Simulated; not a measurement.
**GaAs: random displacements**

Aim: for GaAs, see what random moves of the atoms cost.

Program: an electronic-structure code. Level of theory: DFT r2SCAN, scalar-relativistic, plane waves, PAW. These are calculated values, not measurements.

2 further runs of the same task are left out: 2 set aside as unsound or not needed. Runs told in other sessions of the task aren't counted.

### 1 The structure to begin with

It takes space group F-43m (No. 216, cubic). Conventional cell: a = 5.666 Å, b = 5.666 Å, c = 5.666 Å, α = 90.00°, β = 90.00°, γ = 90.00°. Around Ga (site symmetry -43m) lie 4 As at 2.45 Å. Around As (site symmetry -43m) lie 4 Ga at 2.45 Å.

As a file:

```cif
data_structure
_symmetry_space_group_name_H-M 'P 1'
_symmetry_Int_Tables_number 1
_cell_length_a 5.6664
_cell_length_b 5.6664
_cell_length_c 5.6664
_cell_angle_alpha 90.000
_cell_angle_beta 90.000
_cell_angle_gamma 90.000
_cell_volume 181.94
loop_
_atom_site_label
_atom_site_type_symbol
_atom_site_fract_x
_atom_site_fract_y
_atom_site_fract_z
_atom_site_occupancy
Ga1 Ga 0.00000 0.00000 0.00000 1
Ga2 Ga 0.50000 0.50000 0.00000 1
Ga3 Ga 0.50000 0.00000 0.50000 1
Ga4 Ga 0.00000 0.50000 0.50000 1
As1 As 0.75000 0.75000 0.75000 1
As2 As 0.25000 0.25000 0.75000 1
As3 As 0.25000 0.75000 0.25000 1
As4 As 0.75000 0.25000 0.25000 1
```

It is built from the cell relaxed beforehand with the same method (22.74 Å³/atom).

### 2 The reference cell

The cell is repeated 4 times, 8 atoms in all. The reference gives a free energy of -34623.0313 eV, pressure 0.02 GPa, largest force 0.000 eV/Å and gap on the mesh 0.96 eV. It was computed beforehand with the settings of the runs below.

### 3 The scan: random displacements

All atoms are moved at random with no net shift, in some cells together with a random strain.

### 4 Point rms move = 0.111 Å

input.yaml

```yaml
crystal:
  lattice:
    - [5.6664073074, 0.0, 0.0]
    - [0.0, -5.6664073074, 0.0]
    - [0.0, 0.0, -5.6664073074]
  atoms:
    - { symbol: Ga, position: [-0.0090026824, -0.0125141801, -0.0120817186] }
    - { symbol: Ga, position: [0.4946676804, 0.5134505082, 0.0096536543] }
    - { symbol: Ga, position: [0.4929881735, -0.0153746487, 0.4998606498] }
    - { symbol: Ga, position: [0.0064033732, 0.4862521123, 0.5049941471] }
    - { symbol: As, position: [0.7686372339, 0.7538354292, 0.7448899047] }
    - { symbol: As, position: [0.2557856869, 0.2461463346, 0.7375687984] }
    - { symbol: As, position: [0.2607374763, 0.7535712964, 0.2603056047] }
    - { symbol: As, position: [0.7297830581, 0.2746331482, 0.2548089597] }
basis:
  ecutwfc: 500
kpoints:
  mp_grid: { grid: [6, 6, 6] }
hamiltonian:
  xc: r2scan
scf:
  occupations: { method: gaussian, width: 0.05 }
output:
  forces: true
  stress: true
  eigenvalues: true
  write_density: true
  write_potential: true
  elf: true
  volumetric_format: npy
```

Run with:

```console
> dft run input.yaml --threads 2 --pin off --max-ram 5120MiB --backend cpu --events-out ev --progress --plain --runs-dir out
```

### 5 rms move = 0.232 Å

input.yaml

```yaml
crystal:
  lattice:
    - [5.6213770586, 0.2498900606, -0.3096098522]
    - [-0.2498900606, -5.3464075918, -0.0150968062]
    - [0.3096098522, -0.0150968062, -5.5358088041]
  atoms:
    - { symbol: Ga, position: [-0.0124621411, -0.0082930626, -0.0175870696] }
    - { symbol: Ga, position: [0.5082322752, 0.5105154547, 0.0083436978] }
    - { symbol: Ga, position: [0.5250674813, 0.0065354763, 0.4682321207] }
    - { symbol: Ga, position: [0.0326379999, 0.5020457237, 0.484467656] }
    - { symbol: As, position: [0.7537241148, 0.72459004, 0.7388007746] }
    - { symbol: As, position: [0.2277585911, 0.2282647579, 0.7957553128] }
    - { symbol: As, position: [0.2395190178, 0.8131019703, 0.2674174809] }
    - { symbol: As, position: [0.725522661, 0.2232396396, 0.2545700266] }
basis:
  ecutwfc: 500
kpoints:
  mp_grid: { grid: [6, 6, 6] }
hamiltonian:
  xc: r2scan
scf:
  occupations: { method: gaussian, width: 0.05 }
output:
  forces: true
  stress: true
  eigenvalues: true
```

### 6 At rms move = 0.038 Å

input.yaml

```yaml
crystal:
  lattice:
    - [5.5954516769, -0.0348984122, 0.027454544]
    - [0.0348984122, -5.6040016151, -0.0656492662]
    - [-0.027454544, -0.0656492662, -5.5860758394]
  atoms:
    - { symbol: Ga, position: [-0.0038100497, -6.9439e-05, 0.0011504784] }
    - { symbol: Ga, position: [0.4960314113, 0.5023606686, -0.0036778366] }
    - { symbol: Ga, position: [0.4993358899, 0.0034123225, 0.4999896493] }
    - { symbol: Ga, position: [0.0018083388, 0.4973106418, 0.5052197299] }
    - { symbol: As, position: [0.7578323847, 0.7549212354, 0.7468452978] }
    - { symbol: As, position: [0.2540012966, 0.2407568717, 0.7466324995] }
    - { symbol: As, position: [0.2455070681, 0.754378099, 0.2522930819] }
    - { symbol: As, position: [0.7492936604, 0.2469295999, 0.2515470998] }
basis:
  ecutwfc: 500
kpoints:
  mp_grid: { grid: [6, 6, 6] }
hamiltonian:
  xc: r2scan
scf:
  occupations: { method: gaussian, width: 0.05 }
output:
  forces: true
  stress: true
  eigenvalues: true
```

(Steps that only read results are left out.)

Before running it: what results should come out?

As calculated:

```
      quantity                                     value
costliest cell  776.0 meV/atom at an rms move of 0.232 Å
```

In words: The cost runs from 19.4 to 776.0 meV/atom. Energy over the square of the rms move lies between 6.3 and 14.5 eV/Å² per atom; a harmonic solid under isotropic random moves would keep it roughly constant, while strain and close contacts change it. The gap on the mesh stays between 0.66 and 1.14 eV.

Wall time of the runs, where recorded: r2SCAN cell relaxation (2 atoms), 14 s on 2 threads of Intel Xeon Platinum 8259CL (Skylake/Cascade Lake); r2SCAN single point (3 runs, 8 atoms), 2.6 to 4.4 min each on 2 threads of Arm Neoverse V1. This isn't a like-for-like benchmark. The hosts were shared, so the times are rough. The program was a development build.
